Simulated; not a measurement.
**Mn2As (P4/nmm): equation of state**

An exercise on one series of results from a longer session: the logs are not shown, and one member is left open.

Program: an electronic-structure code. Level of theory: DFT PBE, scalar-relativistic, plane waves, PAW. These are calculated values, not measurements.

Spin polarisation is switched off on purpose; where the compound carries moments, volume, stiffness and gap are then not the real material's.

### The system as given

It takes space group P4/nmm (No. 129, tetragonal). Conventional cell: a = 3.569 Å, b = 3.569 Å, c = 5.856 Å, α = 90.00°, β = 90.00°, γ = 90.00°. Mn (site symmetry -4m2) is surrounded by 4 As at 2.43 Å and 8 Mn at 2.52 to 2.57 Å. Mn (site symmetry 4mm) has 5 As at 2.36 to 2.53 Å and 4 Mn at 2.57 Å as nearest neighbours. As (site symmetry 4mm) is surrounded by 9 Mn at 2.36 to 2.53 Å.

Coordinates:

```
Mn As
1.0
     3.56879    0.00000    0.00000
     0.00000    3.56879    0.00000
     0.00000    0.00000    5.85569
Mn As
4 2
Cartesian
  0.0000 0.0000 0.0000
  1.7844 1.7844 0.0000
  1.7844 0.0000 4.0107
  0.0000 1.7844 1.8450
  1.7844 0.0000 1.6490
  0.0000 1.7844 4.2067
```

This cell comes from an earlier session at PBE: 12.430 Å³/atom at 0.03 GPa, on a 12×12×8 mesh.

Volume factors to run: 0.980, 1.020, 0.960, 1.040.

Set-up of the first run:

input.yaml reads:

```yaml
crystal:
  lattice:
    - [3.5448347726, 0.0, 0.0]
    - [0.0, 3.5448347726, 0.0]
    - [0.0, 0.0, 5.8163850703]
  atoms:
    - { symbol: Mn, position: [0.0, 0.0, 0.0] }
    - { symbol: Mn, position: [0.5, 0.5, 0.0] }
    - { symbol: Mn, position: [0.5, 0.0, 0.6849173857] }
    - { symbol: Mn, position: [0.0, 0.5, 0.3150826143] }
    - { symbol: As, position: [0.5, 0.0, 0.2816106093] }
    - { symbol: As, position: [0.0, 0.5, 0.7183893907] }
basis:
  ecutwfc: 420
  ecutrho_ratio: 4
kpoints:
  mp_grid: { grid: [12, 12, 8] }
hamiltonian:
  xc: pbe
scf:
  occupations: { method: gaussian, width: 0.05 }
output:
  forces: true
  stress: true
  eigenvalues: true
relax:
  f_tol: 0.01
  max_steps: 40
  cell: { stress_tol: 0.1, fix: [volume] }
```

Command:

```
dft run input.yaml --threads 1 --pin off --max-ram 2560MiB --backend cpu --events-out ev --progress --plain --runs-dir out
```

Among the steps run: Volume × 0.980; Volume × 1.020; At 0.960 of the relaxed volume; Volume × 1.040.

One of the session's tables, all rows but one given; the rest of the session is left out.

It belongs to the step «Energy and pressure against volume». 

| volume (Å³/atom) | energy (meV/atom) | pressure (GPa) |
| --- | --- | --- |
| 11.933 | 13.53 | 9.05 |
| 12.181 | 3.27 | 4.28 |
| 12.430 | 0.00 | 0.03 |
| 12.679 | ? | ? |
| 12.927 | 11.42 | -7.08 |

Q: Estimate the row for volume (Å³/atom) = 12.679 from the others.

Worked estimate for «energy (meV/atom)». A straight line through the neighbours (12.430, 0.00) and (12.927, 11.42) gives 0.00 + (11.42 − 0.00) × (12.679 − 12.430) / (12.927 − 12.430) = 5.72; a parabola fitted to 3 rows on both sides gives 2.73.

The run gave: energy (meV/atom): 2.95; pressure (GPa): -3.74. In «energy (meV/atom)» the line misses by +2.77 and the parabola by -0.22.

Time and hardware: 5 of the runs behind this (inputs of 6 atoms) needed 2.3 to 3.5 min of wall time each (median 2.5 min), on one thread of Intel Xeon at 2.7 GHz. The hosts were shared with other jobs. The program was a development build.
